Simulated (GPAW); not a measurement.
Runs of GPAW 26.7.0 on SnSe2. It takes space group P-3m1 (No. 164, trigonal). The conventional cell has a = 3.811 Å, b = 3.811 Å, c = 6.136 Å, α = 90.00°, β = 90.00°, γ = 120.00°. Sn (site symmetry -3m) has 6 Se at 2.68 Å as nearest neighbours. Se (site symmetry 3m) has 3 Sn at 2.68 Å as nearest neighbours. 

| task | cell | k mesh | optimizer | fmax | max steps | target pressure | convergence | gap on the mesh (eV) | pressure (GPa) | largest force (eV/Å) |
| --- | --- | --- | --- | --- | --- | --- | --- | --- | --- | --- |
| single point | as given | 8 × 8 × 5 | - | - | - | - | - | (a) | 2.3 | (b) |
| relaxation of cell and atoms | relaxed to 10 GPa | 6 × 6 × 3 | BFGS | 0.02 eV/Å | 60 | 10 GPa | density=1e-05 forces=0.0001 | none | 10.0 | - |
| relaxation of cell and atoms | relaxed to 2 GPa | 6 × 6 × 3 | BFGS | 0.02 eV/Å | 60 | 2 GPa | density=1e-05 forces=0.0001 | 0.46 | 2.0 | - |
| relaxation of cell and atoms | relaxed | 6 × 6 × 3 | BFGS | 0.02 eV/Å | 60 | - | density=1e-05 forces=0.0001 | 0.62 | 0.0 | 0.02 |
| relaxation of cell and atoms | relaxed to 30 GPa | 6 × 6 × 3 | BFGS | 0.02 eV/Å | 60 | 30 GPa | density=1e-05 forces=0.0001 | none | 30.0 | 0.01 |
| relaxation of cell and atoms | relaxed to 20 GPa | 6 × 6 × 3 | BFGS | 0.02 eV/Å | 60 | 20 GPa | density=1e-05 forces=0.0001 | none | 20.1 | - |
| single point | atoms moved at random, drawn with an rms of 0.05 Å | 8 × 8 × 5 | - | - | - | - | - | 0.69 | 1.7 | 0.59 |
| relaxation of cell and atoms | relaxed to 5 GPa | 6 × 6 × 3 | BFGS | 0.02 eV/Å | 60 | 5 GPa | density=1e-05 forces=0.0001 | 0.15 | 5.1 | 0.01 |

Alike in all rows: level PBEsol; potentials or basis PAW data sets generated in the run's folder for this functional, pw; no spin polarisation; cutoff (eV) 600; smearing fermi-dirac 0.05 eV.

Problem. Estimate the missing entries.

Solution. (a) 0.75; (b) 0.58.

Caveats: this functional lacks dispersion, which binds the layers, so the pressure and a relaxed spacing across them are unreliable (some runs); the real-space grid changes only in steps as the cell moves (some runs); spin-orbit coupling is left out, which moves the levels of the heavy elements (some runs); an odd mesh through Γ misses points on the zone boundary, where band edges often lie (some runs).

A k mesh can miss the band edges, and the runs leave out spin-orbit coupling on Se, Sn.

A gap of «none» marks a metal or a gap under the smearing width.

Wall times with 3 atoms in the input: PBEsol single point (2 runs), 26 to 99 s each on one thread of Intel Xeon 6975P-C (Granite Rapids); PBEsol cell relaxation (6 runs), 3.5 to 7.1 min each on one thread of Intel Xeon Platinum 8259CL (Skylake/Cascade Lake). This isn't a like-for-like benchmark. The hosts were shared with other jobs.
